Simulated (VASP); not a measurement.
AgO, 2 atoms in the cell. Symmetry: F-43m, No. 216, cubic system. The conventional cell has a = 4.816 Å, b = 4.816 Å, c = 4.816 Å, α = 90.00°, β = 90.00°, γ = 90.00°. Ag (site symmetry -43m) is surrounded by 4 O at 2.09 Å. O (site symmetry -43m) is surrounded by 4 Ag at 2.09 Å. 

```yaml
Program: VASP 6.6.1
Task: single point
Functional: PBE
Potentials_or_basis: VASP PAW PBE potentials, release 64 (Ag, O)
Cutoff: 520 eV
k_mesh: 10 × 10 × 10
Occupations: gaussian, width 0.1 eV
Spin: no spin polarisation
Further_INCAR_settings: ALGO = Fast; EDIFF = 1e-06; NBANDS = 16
```

Potentials or basis: VASP PAW PBE potentials, release 64 (Ag, O).

Run with:

```sh
$ cat potpaw_PBE.64/Ag/POTCAR potpaw_PBE.64/O/POTCAR > POTCAR
$ mpirun -np 1 vasp_std > vasp.out
```

Hardware: 1 thread of Intel(R) Xeon(R) Platinum 8559C (Emerald Rapids), with other jobs on the host.

Task: How long does it take, and how much memory?

Result: Run time: 24 s on 1 thread of Intel(R) Xeon(R) Platinum 8559C (Emerald Rapids), with other jobs on the host, peak memory 0.15 GiB. Counts: scf iterations 15, k points 47.
